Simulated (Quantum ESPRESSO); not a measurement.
## GaAs: valence-band photoemission

Aim: the valence spectrum of GaAs from He I to hard X-rays, and which orbitals make each feature.

What experiments report for this system:
- Spin–orbit splitting, cubic Dresselhaus coefficient gamma of the conduction band, H = gamma sum sigma_i k_i (k_{i+1}^2 - k_{i+2}^2); spin splitting is twice the precession term: 24 eV A3 (earlier experiment quoted by the authors; bulk GaAs; Literature value quoted in passing in the theory discussion; factor-of-two convention (gamma versus 2 gamma) differs between sources; sign not determined). Quoted in “Weak Antilocalization and Spin Precession in Quantum Wells”, 1996, arxiv:cond-mat/9602068.
- Band energy, binding energy of the Ga-dominated valence-band density-of-states peak, Fermi level placed at mid-gap: 7.8 eV (angle-integrated standing-wave hard X-ray photoemission at about 2.7 keV; undoped (001) single crystal, HCl etched; approximate peak position used to align experiment and theory; 20 K; Energy zero not measured: Fermi level placed at middle of calculated gap, axis calibrated on valence band maximum; peak used to align with theory; resolution about 0.3 eV). “Element- and momentum-resolved electronic structure of the dilute magnetic semiconductor manganese doped gallium arsenide”, 2018, pmc:6098022.

Calculated with Quantum ESPRESSO 7.5; DFT, PBEsol, plane waves, ultrasoft GBRV pseudopotentials, scalar-relativistic, in the first sound run; inputs show where later runs differ.

### 1. Starting point

The structure is cubic, space group F-43m (No. 216). Conventional cell: a = 5.654 Å, b = 5.654 Å, c = 5.654 Å, α = 90.00°, β = 90.00°, γ = 90.00°. Nearest to As lie 4 Ga at 2.45 Å. Nearest to Ga lie 4 As at 2.45 Å. Farther neighbours are not listed.

### 2. The base run: self-consistent run

First the self-consistent run; potential, DOS and bands follow from it in later steps.

Input file scf.in:

```
&control
  calculation = 'scf'
  prefix = 'pes'
  outdir = './tmp'
  pseudo_dir = './pp'
  tprnfor = .true.
  tstress = .true.
/
&system
  ibrav = 0
  nat = 2
  ntyp = 2
  ecutwfc = 40.0
  ecutrho = 200.0
  occupations = 'smearing'
  nbnd = 20
  smearing = 'fd'
  degauss = 0.00367
/
&electrons
  conv_thr = 1.2e-08
  mixing_beta = 0.5
  electron_maxstep = 120
/
ATOMIC_SPECIES
As 74.9216 as_pbesol_v1.uspp.F.UPF
Ga 69.7230 ga_pbesol_v1.4.uspp.F.UPF
CELL_PARAMETERS angstrom
 0.000000000 2.826850000 2.826850000
 2.826850000 0.000000000 2.826850000
 2.826850000 2.826850000 0.000000000
ATOMIC_POSITIONS crystal
As 0.750000000 0.750000000 0.750000000
Ga 0.000000000 0.000000000 0.000000000
K_POINTS automatic
12 12 12 0 0 0
```

On the command line:

```console
$ OMP_NUM_THREADS=1 mpirun -n 4 pw.x -nk 4 -in scf.in > scf.out
```

Log:

```text
Program PWSCF v.7.5 starts

     This program is part of the open-source Quantum ESPRESSO suite
     for quantum simulation of materials; please cite
         "P. Giannozzi et al., J. Phys.:Condens. Matter 21 395502 (2009);
         "P. Giannozzi et al., J. Phys.:Condens. Matter 29 465901 (2017);
         "P. Giannozzi et al., J. Chem. Phys. 152 154105 (2020);
          URL
     in publications or presentations arising from this work. More details at

     Parallel version (MPI & OpenMP), running on       4 processor cores
     Number of MPI processes:                 4
     Threads/MPI process:                     1

     MPI processes distributed on     1 nodes
     11337 MiB available memory on the printing compute node when the environment starts

     Current dimensions of program PWSCF are:
     Max number of different atomic species (ntypx) = 10
     Max number of k-points (npk) =  40000
     Max angular momentum in pseudopotentials (lmaxx) =  4
     Message from routine setup:
     using ibrav=0 with symmetry is DISCOURAGED, use correct ibrav instead

     K-points division:     npool     =       4
     Subspace diagonalization in iterative solution of the eigenvalue problem:
     a serial algorithm will be used

     G-vector sticks info
     --------------------
     sticks:   dense  smooth     PW     G-vecs:    dense   smooth      PW
     Sum         769     637    199                14361    10417    1837

     Using Slab Decomposition

     bravais-lattice index     =            0
     lattice parameter (alat)  =       7.5547  a.u.
     unit-cell volume          =     304.8842 (a.u.)^3
     number of atoms/cell      =            2
     number of atomic types    =            2
     number of electrons       =        24.00
     number of Kohn-Sham states=           20
     kinetic-energy cutoff     =      40.0000  Ry
     charge density cutoff     =     200.0000  Ry
     scf convergence threshold =      1.2E-08
     mixing beta               =       0.5000
     number of iterations used =            8  plain     mixing
     Exchange-correlation= SLA  PW   PSX  PSC
                           (   1   4  10   8   0   0   0)

     celldm(1)=   7.554690  celldm(2)=   0.000000  celldm(3)=   0.000000
     celldm(4)=   0.000000  celldm(5)=   0.000000  celldm(6)=   0.000000

     crystal axes: (cart. coord. in units of alat)
               a(1) = (   0.000000   0.707107   0.707107 )
               a(2) = (   0.707107   0.000000   0.707107 )
               a(3) = (   0.707107   0.707107   0.000000 )

     reciprocal axes: (cart. coord. in units 2 pi/alat)
               b(1) = ( -0.707107  0.707107  0.707107 )
               b(2) = (  0.707107 -0.707107  0.707107 )
               b(3) = (  0.707107  0.707107 -0.707107 )

     PseudoPot. # 1 for As read from file:
     ./pp/as_pbesol_v1.uspp.F.UPF
     Pseudo is Ultrasoft + core correction, Zval =  5.0
     Generated by new atomic code, or converted to UPF format
     Using radial grid of  875 points,  6 beta functions with:
                l(1) =   0
                l(2) =   0
                l(3) =   1
                l(4) =   1
                l(5) =   2
                l(6) =   2
     Q(r) pseudized with  8 coefficients,  rinner =    1.300   1.300   1.300
                                                       1.300   1.300

     PseudoPot. # 2 for Ga read from file:
     ./pp/ga_pbesol_v1.4.uspp.F.UPF
     Pseudo is Ultrasoft + core correction, Zval = 19.0
     Generated by new atomic code, or converted to UPF format
     Using radial grid of  871 points,  6 beta functions with:
                l(1) =   0
                l(2) =   0
                l(3) =   1
                l(4) =   1
                l(5) =   2
                l(6) =   2
     Q(r) pseudized with  8 coefficients,  rinner =    1.250   1.250   1.250
                                                       1.250   1.250

     atomic species   valence    mass     pseudopotential
     As                5.00    74.92160     As( 1.00)
     Ga               19.00    69.72300     Ga( 1.00)

     24 Sym. Ops. (no inversion) found

   Cartesian axes

     site n.     atom                  positions (alat units)
         1        As     tau(   1) = (   1.0606602   1.0606602   1.0606602  )
         2        Ga     tau(   2) = (   0.0000000   0.0000000   0.0000000  )

     number of k points=    72  Fermi-Dirac smearing, width (Ry)=  0.0037
                       cart. coord. in units 2pi/alat
        k(    1) = (   0.0000000   0.0000000   0.0000000), wk =   0.0011574
        k(    2) = (   0.0589256   0.0589256  -0.0589256), wk =   0.0092593
        k(    3) = (   0.1178511   0.1178511  -0.1178511), wk =   0.0092593
        k(    4) = (   0.1767767   0.1767767  -0.1767767), wk =   0.0092593
        k(    5) = (   0.2357023   0.2357023  -0.2357023), wk =   0.0092593
        k(    6) = (   0.2946278   0.2946278  -0.2946278), wk =   0.0092593
        k(    7) = (  -0.3535534  -0.3535534   0.3535534), wk =   0.0046296
        k(    8) = (   0.1178511   0.0000000  -0.0000000), wk =   0.0069444
        k(    9) = (   0.1767767   0.0589256  -0.0589256), wk =   0.0277778
        k(   10) = (   0.2357023   0.1178511  -0.1178511), wk =   0.0277778
        k(   11) = (   0.2946278   0.1767767  -0.1767767), wk =   0.0277778
        k(   12) = (   0.3535534   0.2357023  -0.2357023), wk =   0.0277778
        k(   13) = (  -0.2946278  -0.4124790   0.4124790), wk =   0.0277778
        k(   14) = (  -0.2357023  -0.3535534   0.3535534), wk =   0.0277778
        k(   15) = (  -0.1767767  -0.2946278   0.2946278), wk =   0.0277778
        k(   16) = (  -0.1178511  -0.2357023   0.2357023), wk =   0.0277778
[...]
k(   65) = (  -0.2357023  -0.4714045   0.7071068), wk =   0.0277778
        k(   66) = (  -0.1767767  -0.4124790   0.6481812), wk =   0.0555556
        k(   67) = (  -0.1178511  -0.3535534   0.5892557), wk =   0.0277778
        k(   68) = (  -0.1178511  -0.4714045   0.7071068), wk =   0.0277778
        k(   69) = (  -0.0589256  -0.4124790   0.6481812), wk =   0.0555556
        k(   70) = (   0.0000000  -0.3535534   0.5892557), wk =   0.0277778
        k(   71) = (  -0.7071068   0.2357023   0.0000000), wk =   0.0138889
        k(   72) = (  -0.7071068   0.3535534   0.0000000), wk =   0.0069444

     Dense  grid:    14361 G-vectors     FFT dimensions: (  36,  36,  36)

     Smooth grid:    10417 G-vectors     FFT dimensions: (  32,  32,  32)

     Estimated max dynamical RAM per process >      31.21 MB

     Estimated total dynamical RAM >     114.33 MB

[...]
k =-0.3536-0.3536 0.3536 (  1308 PWs)   bands (ev):

   -86.9609 -86.9609 -86.9607  -7.6613  -7.5586  -7.5586  -7.4933  -7.4933
    -3.8228   0.4753   6.0093   6.0093   8.0827  11.7458  11.7459  14.7644
    17.4474  19.0474  19.0474  19.6162

          k = 0.1179 0.0000-0.0000 (  1299 PWs)   bands (ev):

   -86.9607 -86.9607 -86.9607  -7.5890  -7.5752  -7.5752  -7.4987  -7.4965
    -5.4927   5.8658   6.8188   6.8188   8.8649  10.4845  11.3281  11.3281
    15.2068  15.9620  17.4061  18.8815

          k = 0.1768 0.0589-0.0589 (  1307 PWs)   bands (ev):

[...]
15.2482  16.1181  17.0832  18.4740

          k = 0.2357 0.1179-0.1179 (  1317 PWs)   bands (ev):

[...]
15.2296  16.7126  16.9193  18.7569

          k = 0.2946 0.1768-0.1768 (  1313 PWs)   bands (ev):

[...]
15.8714  16.6622  17.3969  20.1716

          k = 0.3536 0.2357-0.2357 (  1300 PWs)   bands (ev):

[...]
16.1847  17.5524  18.4280  20.3934

          k =-0.2946-0.4125 0.4125 (  1307 PWs)   bands (ev):

[...]
16.8443  18.4253  19.0398  19.6551

          k =-0.2357-0.3536 0.3536 (  1300 PWs)   bands (ev):

[...]
16.7942  17.6558  18.7813  19.9056

          k =-0.1768-0.2946 0.2946 (  1302 PWs)   bands (ev):

[...]
16.2606  16.3792  18.4453  20.3079

          k =-0.1179-0.2357 0.2357 (  1315 PWs)   bands (ev):

[...]
15.5929  16.2608  17.4758  19.6591

          k =-0.0589-0.1768 0.1768 (  1312 PWs)   bands (ev):

[...]
k =-0.0000-0.1179 0.1179 (  1307 PWs)   bands (ev):

[...]
k = 0.2357 0.0000-0.0000 (  1307 PWs)   bands (ev):

[...]
k = 0.2946 0.0589-0.0589 (  1317 PWs)   bands (ev):

[...]
k = 0.3536 0.1179-0.1179 (  1315 PWs)   bands (ev):

[...]
k = 0.4125 0.1768-0.1768 (  1300 PWs)   bands (ev):

[...]
k =-0.2357-0.4714 0.4714 (  1292 PWs)   bands (ev):

[...]
k =-0.1768-0.4125 0.4125 (  1299 PWs)   bands (ev):

[...]
k =-0.1179-0.3536 0.3536 (  1299 PWs)   bands (ev):

[...]
k =-0.0589-0.2946 0.2946 (  1314 PWs)   bands (ev):

[...]
k = 0.0000-0.2357 0.2357 (  1313 PWs)   bands (ev):

[...]
k = 0.3536 0.0000 0.0000 (  1299 PWs)   bands (ev):

[...]
k = 0.4125 0.0589-0.0589 (  1305 PWs)   bands (ev):

[...]
k = 0.4714 0.1179-0.1179 (  1296 PWs)   bands (ev):

[...]
k =-0.1768-0.5303 0.5303 (  1290 PWs)   bands (ev):

[...]
k =-0.1179-0.4714 0.4714 (  1304 PWs)   bands (ev):

[...]
k =-0.0589-0.4125 0.4125 (  1302 PWs)   bands (ev):

[...]
k = 0.0000-0.3536 0.3536 (  1312 PWs)   bands (ev):

[...]
k = 0.4714 0.0000-0.0000 (  1299 PWs)   bands (ev):

[...]
k = 0.5303 0.0589-0.0589 (  1301 PWs)   bands (ev):

[...]
k =-0.1179-0.5893 0.5893 (  1300 PWs)   bands (ev):

[...]
k =-0.0589-0.5303 0.5303 (  1299 PWs)   bands (ev):

[...]
k = 0.5893 0.0000-0.0000 (  1298 PWs)   bands (ev):

[...]
k = 0.0000-0.5893 0.5893 (  1300 PWs)   bands (ev):

[...]
k =-0.7071 0.0000 0.0000 (  1298 PWs)   bands (ev):

[...]
k = 0.2357 0.1179 0.0000 (  1319 PWs)   bands (ev):

[...]
k = 0.2946 0.1768-0.0589 (  1311 PWs)   bands (ev):

[...]
k = 0.3536 0.2357-0.1179 (  1303 PWs)   bands (ev):

[...]
k = 0.3536 0.1179 0.0000 (  1313 PWs)   bands (ev):

[...]
k = 0.4125 0.1768-0.0589 (  1300 PWs)   bands (ev):

[...]
k = 0.0000-0.2357 0.3536 (  1301 PWs)   bands (ev):

[...]
k = 0.4714 0.1179-0.0000 (  1298 PWs)   bands (ev):

[...]
k =-0.1179-0.5893 0.7071 (  1302 PWs)   bands (ev):

[...]
k =-0.0589-0.5303 0.6482 (  1297 PWs)   bands (ev):

[...]
k =-0.0000-0.4714 0.5893 (  1286 PWs)   bands (ev):

[...]
k =-0.7071 0.1179-0.0000 (  1294 PWs)   bands (ev):

[...]
k =-0.2357-0.4714 0.7071 (  1300 PWs)   bands (ev):

[...]
16.4888  18.2543  20.2506  20.8595

          k =-0.1768-0.4125 0.6482 (  1299 PWs)   bands (ev):

[...]
16.0539  18.1916  20.4654  21.0493

          k =-0.1179-0.3536 0.5893 (  1302 PWs)   bands (ev):

[...]
15.7328  19.2789  19.9247  20.4669

          k =-0.1179-0.4714 0.7071 (  1306 PWs)   bands (ev):

[...]
17.0352  18.8353  20.8235  21.4688

          k =-0.0589-0.4125 0.6482 (  1291 PWs)   bands (ev):

   -86.9607 -86.9606 -86.9606  -7.6796  -7.5464  -7.5339  -7.5092  -7.4922
    -3.0965   0.5396   3.4411   4.1826  10.6657  11.8219  12.8112  14.1921
    17.2368  19.4627  20.0666  21.6185

          k = 0.0000-0.3536 0.5893 (  1297 PWs)   bands (ev):

   -86.9608 -86.9607 -86.9606  -7.6771  -7.5485  -7.5355  -7.5072  -7.4934
    -3.1640   0.6158   3.3290   4.3866  10.8833  12.1831  12.4472  14.0892
    16.7780  18.4382  20.9806  21.8264

          k =-0.7071 0.2357 0.0000 (  1290 PWs)   bands (ev):

   -86.9607 -86.9606 -86.9605  -7.6837  -7.5417  -7.5321  -7.5128  -7.4898
    -3.0349   0.4421   3.7780   3.9189  10.3411  10.5510  14.2206  14.5117
    18.1509  19.4165  20.4434  20.8030

          k =-0.7071 0.3536 0.0000 (  1316 PWs)   bands (ev):

   -86.9610 -86.9609 -86.9609  -7.6802  -7.5468  -7.5328  -7.5087  -7.4930
    -3.0197   0.4940   3.5838   3.7735  11.7530  11.7835  12.5174  13.1079
    18.1851  19.4088  20.4185  20.9013

     the Fermi energy is     7.4250 ev

!    total energy              =    -455.01965731 Ry
     estimated scf accuracy    <          6.9E-10 Ry
     smearing contrib. (-TS)   =      -0.00000136 Ry
     internal energy E=F+TS    =    -455.01965595 Ry

     The total energy is F=E-TS. E is the sum of the following terms:
     one-electron contribution =    -407.10760006 Ry
     hartree contribution      =     211.30555526 Ry
     xc contribution           =     -79.30984590 Ry
     ewald contribution        =    -179.90776524 Ry

     convergence has been achieved in   9 iterations

     Forces acting on atoms (cartesian axes, Ry/au):

     atom    1 type  1   force =    -0.00000000   -0.00000000   -0.00000000
     atom    2 type  2   force =     0.00000000    0.00000000    0.00000000

     Total force =     0.000000     Total SCF correction =     0.000000

     Computing stress (Cartesian axis) and pressure

          total   stress  (Ry/bohr**3)                   (kbar)     P=        0.56
   0.00000378   0.00000000  -0.00000000            0.56        0.00       -0.00
  -0.00000000   0.00000378  -0.00000000           -0.00        0.56       -0.00
  -0.00000000  -0.00000000   0.00000378           -0.00       -0.00        0.56

     XML data file, charge density, pseudopotentials, collected wavefunctions

     Called by init_run:

     Called by electrons:

     Called by c_bands:

     Called by *egterg:

     Called by h_psi:
                                        0.00s GPU  (     692 calls)

     General routines

     Parallel routines

=------------------------------------------------------------------------------=
   JOB DONE.
=------------------------------------------------------------------------------=
```

Elapsed: 6.6 s, on 4 MPI ranks of Arm Neoverse V2, shared host; 26 s of CPU time.

Numbers from this step:

| Quantity | Value |
| --- | --- |
| free energy | -6190.8578 eV |
| Fermi energy | 7.425 eV |
| pressure | 0.05600 GPa |
| gap on the k-mesh | 0.4500 eV |

At this level the gap is 0.45 eV on the k-mesh of the self-consistent run, which can miss the band edges.

(Part 1 of 9 ends here.)

[Logs are printed without paths, hosts, clocks, repeated set-up lines and the standing remarks that a program may print on its own settings, such as how far it seeks lower states.]

[Hosts, paths, dates, database ids (printed as entryN), source tags and the programs' standing remarks are cut or masked in the printed files.]

[Maps of the electrostatic potential energy from the unnamed code leave out the sawtooth potential of an applied field or a dipole correction, so their vacuum need not be flat; work functions include it.]

[Peak lists hold at most the 14 tallest peaks of each spectrum; further lines can be left out.]
